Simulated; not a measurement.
## BaO under changes of volume

One of the cells (20.797 Å³/atom); the others are scaled copies at fixed shape and fractional positions:

```
Ba O
1.0
     0.00000    2.75000    2.75000
     2.75000    0.00000    2.75000
     2.75000    2.75000    0.00000
Ba O
1 1
Direct
  0.00000 0.00000 0.00000
  0.50000 0.50000 0.50000
```

| Quantity | Value |
| --- | --- |
| Program | unnamed code |
| Functional | r2SCAN |
| Potentials or basis | all-electron LAPW, scalar-relativistic |
| Cutoff | 198 eV (chosen from the basis error) |
| Basis error allowed | 0.001 eV/atom |
| k mesh | 8 × 8 × 8 |
| Occupations | fermi-dirac, width 0.05 eV |
| Spin | no spin polarisation |

```tsv
volume (Å³/atom)	energy over the lowest point (meV/atom)	pressure (GPa)	gap on the mesh (eV)
19.549	39.86	7.9	2.05
19.965	22.28	5.7	2.14
20.381	?	?	?
20.797	2.88	1.9	2.29
21.213	0.00	0.3	2.36
21.629	1.05	-1.1	2.42
22.045	5.63	-2.4	2.48
```

**Question.** What does the run at 20.381 Å³/atom give?

**Answer.** Energy over the lowest point 10.13 meV/atom; pressure 3.7 GPa; gap on the mesh 2.22 eV.

Worked out: A Birch-Murnaghan fit of order 3 (a polynomial in V^(-2/3)) to the other rows has its minimum at 21.30 Å³/atom with B0 = V·E''(V) = 76 GPa and B' = 4.5. It gives 10.14 meV/atom at 20.381 Å³/atom, against the run's 10.13, and -dE/dV = 3.7 GPa, against 3.7. A straight line through the other rows of the gap, of slope 3.57 eV per unit of ln V (its deformation potential), gives 2.21 eV, against the run's 2.22.

Energies are extrapolated to zero smearing.

Caveats: spin-orbit coupling is left out, which moves the levels of the heavy elements.

A mesh can miss the band edges.

Cost: 7 timed runs behind this (r2SCAN single point; inputs of 2 atoms) needed 4.3 to 5.5 s of wall time each (median 4.6 s), on one thread of Intel Xeon 6975P-C (Granite Rapids). Launch command: `dft run input.yaml --threads 1 --pin off --max-ram 3072MiB --backend cpu --events-out ev --progress --plain --runs-dir out`. The hosts were shared, so the times are rough. The program was a development build.
